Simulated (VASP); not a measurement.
The system is YMg.

```
Y Mg
1.0
     3.78900    0.00000    0.00000
     0.00000    3.78900    0.00000
     0.00000    0.00000    3.78900
Y Mg
1 1
Direct
  0.50000 0.50000 0.50000
  0.00000 0.00000 0.00000
```

* Program: VASP 6.6.1
* Task: single point
* Functional: PBE
* Potentials or basis: VASP PAW PBE potentials, release 64 (Y_sv, Mg)
* Cutoff: 520 eV
* k mesh: 7 × 7 × 7
* Occupations: fermi-dirac, width 0.05 eV
* Spin: no spin polarisation

On this cell: pressure 0.4 GPa; largest force zero by symmetry; band gap on the k mesh none (metal or under the smearing width).

The same run follows on a disturbed copy (atoms moved at random, drawn with an rms of 0.05 Å):

```xyz
2
Lattice="3.7890 0.0000 0.0000 0.0000 3.7890 0.0000 0.0000 0.0000 3.7890" Properties=species:S:1:pos:R:3 pbc="T T T"
Y     1.9323    1.9025    1.8915
Mg   -0.0043    0.0064    0.0435
```

Task: What changes?

Result: The energy (extrapolated to zero smearing) moves by +3.5 meV/atom; pressure 0.5 GPa; largest force 0.222 eV/Å; band gap on the k mesh none (metal or under the smearing width).

Forces in eV/Å, atoms in the order of the input:
```
Y   -0.149 -0.005  0.165
Mg   0.149  0.005 -0.165
```

Of two timed runs behind this (PBE single point; inputs of 2 atoms), the shorter took 37 s of wall time and the longer 2.7 min, on one MPI rank of AMD EPYC 7R43 (Zen 3). Launch command: `mpirun -np 1 vasp_std > vasp.out`. The hosts were shared, so the times are rough.
